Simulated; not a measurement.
Crystal: ZnAu.

```xyz
2
Lattice="3.1470 0.0000 0.0000 0.0000 3.1470 0.0000 0.0000 0.0000 3.1470" Properties=species:S:1:pos:R:3 pbc="T T T"
Au    0.0000    0.0000    0.0000
Zn    1.5735    1.5735    1.5735
```

Program: an electronic-structure code. Alike in all runs: task band structure; potentials or basis all-electron LAPW, scalar-relativistic; no spin polarisation; cell as given; k mesh 8 × 8 × 8; cutoff (eV) 267; smearing fermi-dirac 0.05 eV; basis error allowed 0.001 eV/atom.

Task: Order these runs on this cell by their pressure, lowest first.
A. level PBEsol
B. level r2SCAN
C. level LDA

Result: C (-6.6 GPa), A (-2.2 GPa), B (0.5 GPa).

Runs at the PBE level aren't shown here.

Time and hardware: 3 timed runs behind this (inputs of 2 atoms) took 15 to 22 s of wall time each, on one thread of AMD EPYC 7R13 (Zen 3). The hosts were shared, so the times are rough. The program was a development build.
